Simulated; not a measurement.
The system is MnIr.

```
CELL_PARAMETERS angstrom
2.72590 0.00000 0.00000
0.00000 2.72590 0.00000
0.00000 0.00000 3.64300
ATOMIC_POSITIONS crystal
Ir 0.98584 0.01354 0.99862
Mn 0.50035 0.51040 0.50239
```

The cell isn't the ideal one: atoms moved at random, drawn with an rms of 0.05 Å.

Below is the output of the program for this cell. Logs are shortened: lines on timing, memory, paths and dates and some standing lists are left out, and cuts for length are marked.

```text
Warning: RAYON_NUM_THREADS=2 ignored (pool sized by the plan → 2); use --threads N
Engine: dft, x86_64-unknown-linux-gnu
Pseudopotentials: kind: paw
Pseudopotential: Ir, paw, valence charge 17, recommended cutoff 420 eV (normal), Ir.paw
Pseudopotential: Mn, paw, valence charge 15, recommended cutoff 420 eV (normal), Mn.paw
Functional definition: PBEsol
  exchange = pbesol_x
  correlation = pbesol_c
Crystal: 2 atoms, lattice volume = 27.069 Å³
Basis set: ecut = 420 eV, 537 PW (Γ), exchange–correlation on 40×40×50 points (8 copies of the dense FFT grid, shifted against one another)
Bands: 23, of which v1, the nominal top of the filled ones, is band 16 counted from 1 (15 counted from 0)
Symmetry: 1 space group operations
Space group: P1 (ITA 1), of the structure as read, at distance tolerance 3.0e-5 Å
Magnetic group: BNS 1.1 (UNI 1), of the structure as read, at distance tolerance 3.0e-5 Å
k-points: 352 of 700 (time reversal used)
Non-local potential: Ir, projectors of the file, l = 0: 3, l = 1: 2, l = 2: 2, l = 3: 1
Non-local potential: Mn, projectors of the file, l = 0: 3, l = 1: 2, l = 2: 3, l = 3: 1
PAW form: soft (Blöchl's): semilocal exchange-correlation on the pseudo side does not see the compensation charge
PAW frozen core: Ir, regenerated for the run's functional, and the local potential with it (the file was generated under x = pbe(κ = 0.804, μ = 0.2195149727645171), c = pbe(β = 0.06672455060314922))
PAW frozen core: Mn, regenerated for the run's functional, and the local potential with it (the file was generated under x = pbe(κ = 0.804, μ = 0.2195149727645171), c = pbe(β = 0.06672455060314922))
PAW one-centre angular grid: Ir, 590 points (default); XC on 64 Gauss nodes
PAW one-centre angular grid: Mn, 590 points (default); XC on 64 Gauss nodes
Initial density: superposition of atomic densities (chi_scale 0.1, normalization cell)
Starting moments: Σ|m| = 4.6 μB on 2 of 2 sites
Initial wavefunctions: pseudopotential atomic-orbital guess
Functional: x = pbesol(κ = 0.804, μ = 0.12345679012345678), c = pbesol(β = 0.046)
[... 13 lines left out ...]
SCF iter  12: F=-15667.937754 eV  HF=-15667.937754 eV  |F-HF|=2.43e-8  |Δ(HF+E_count)|=   1.24e-9  Δρ=4.64e-6 (↑4.64e-6 ↓3.99e-6)  dr2=2.58e-8  dr2_m=9.14e-11  M=1.551 μB ∫|m|=1.909 μB  ethr=2.22e-11  ⟨swp⟩=4.9  Hψ=54256  notcnv=0
SCF 1 converged in 12 iterations: F = -15667.937754 eV  dr2 = 2.58e-8
  greatest PAW one-centre occupation: 1.000 electrons in one spin orbital (limit 2), on the Mn atom at site 1 (counted from 0), in its partial waves of l = 0
SCF converged after 12 iterations
Magnetization: 1.5507 μB (16.7753 up, 15.2247 down)
Absolute magnetization: 1.9129 μB (∫|ρ↑−ρ↓|, with the PAW one-centre terms)
Spin contamination: 0.1170 ħ² per cell (⟨S²⟩ above its minimum at these occupations)
Per-site moments (μB) at R_I (Å): [(-0.12881021608346974, 1.0799195719828862), (1.673563577599093, 1.0799195719828862)]
Free energy (F): -15667.937754 eV
Harris-Foulkes:  -15667.937754 eV  (|F-HF|=2.43e-8)
Internal energy: -15667.920700 eV  (E = F + TS)
E sigma→0 (E₀):  -15667.929227 eV
Entropy (-TS):   -0.017054 eV (-8.527 meV/atom)
Fermi energy:    20.993457 eV
--- Per-component energies (eV) ---
  E_band       = -302.878314
  E_kinetic    = 925.025110
  E_local      = -2824.368618  (includes V_loc(G=0)·N_el)
  E_nonlocal   = 316.457751
  E_hartree    = 1126.558617
  E_xc         = -379.158562
  E_vxc        = -444.520536  (∫ρ·V_xc dr)
  E_paw        = -10356.752781  (= ΣΔE_a)
  E_vpaw       = -528.594197  (= ΣTr[D̂ρ^β])
  E_aug_tail   = 0.000037  (compensation charges beyond the density's cutoff)
  E_ewald      = -4476.117190
  E_core_change = 0.434935  (= ΣΔE_core)
  E_smearing   = -0.017054  (= −TS)
  E_closure    = -0.000000  (closes the sum)
  Σ components = -15667.937754   (vs F -15667.937754, Δ=0.00e0)
--- Forces (eV/Å), atoms counted from 1 ---
  atom   1  Ir     0.15430322    -0.03356149     0.08400187
  atom   2  Mn    -0.15429897     0.03356050    -0.08399824
  max |Σ_I F_I| component: 4.26e-6 eV/Å
--- Stress (GPa, compression-positive) ---
      -22.821305      -0.030143       0.121536
       -0.030146     -22.880345      -0.026296
        0.121535      -0.026294     -14.874919
  P = ⅓ Tr σ = -20.1922 GPa (-201.922 kbar)
--- Band table (eV; the first three rows and the last of 704) ---
  k-point 0 ↑: bands = ["-71.3589", "-58.9406", "-28.3250", "-28.0379", "-28.0371", "-27.7174", "-27.6259", "-27.6253", "11.4967", "14.9073", "15.1759", "18.4288", "18.4388", "19.1771", "20.0062", "20.4612", "21.8428", "22.1990", "22.2125", "24.0331", "32.7237", "32.8205", "32.8923"]
  k-point 1 ↑: bands = ["-71.3588", "-58.9406", "-28.3040", "-28.0309", "-28.0303", "-27.7432", "-27.6330", "-27.6326", "11.7672", "15.0435", "15.2675", "18.5460", "18.5553", "19.0175", "20.0693", "20.3107", "21.7630", "21.8833", "21.8927", "22.9595", "33.4408", "33.4440", "34.0624"]
  k-point 2 ↑: bands = ["-71.3587", "-58.9407", "-28.2481", "-28.0143", "-28.0137", "-27.8097", "-27.6500", "-27.6497", "12.4945", "15.3715", "15.5029", "18.6207", "18.8954", "18.9151", "19.9194", "20.2361", "20.9627", "21.1318", "21.1374", "21.5631", "35.0420", "35.0551", "36.2321"]
  k-point 351 ↓: bands = ["-71.3782", "-57.0703", "-28.4358", "-28.4353", "-28.1617", "-26.0700", "-26.0689", "-25.9454", "15.2133", "16.5398", "16.5407", "18.4781", "19.5166", "19.5299", "20.6047", "22.0189", "22.8309", "22.8825", "28.7072", "28.7175", "30.2548", "30.5043", "31.1321"]
```

Question: What input gives this log?

Answer: Single point with PBEsol, collinear spin, ferromagnetic start. The files as run (others can give the same):

input.yaml
```yaml
crystal:
  lattice:
    - [2.7258966415, 0.0, 0.0]
    - [0.0, 2.7258966415, 0.0]
    - [0.0, 0.0, 3.643]
  atoms:
    - { symbol: Ir, position: [-0.014161, 0.013541, -0.001376], spin: 0.6 }
    - { symbol: Mn, position: [0.500349, 0.510401, 0.502387], spin: 4.0 }
hamiltonian:
  xc: pbesol
  pseudopotentials: { kind: paw }
magnetization:
  spin_polarized: true
kpoints:
  mp_grid: { grid: [10, 10, 7] }
scf:
  occupations: { method: fermi_dirac, width: 0.05 }
output:
  forces: true
  stress: true
  eigenvalues: true
```

Potentials or basis: built-in PAW.
Run with:
```sh
$ dft run input.yaml --threads 2 --pin off --max-ram 5632MiB --backend cpu --events-out ev --progress --plain --runs-dir out
```

Caveat: the PAW data sets come from PBE, with cores solved anew for the run's functional, which leaves a small shift of forces and pressure; the starting moments weren't kept.
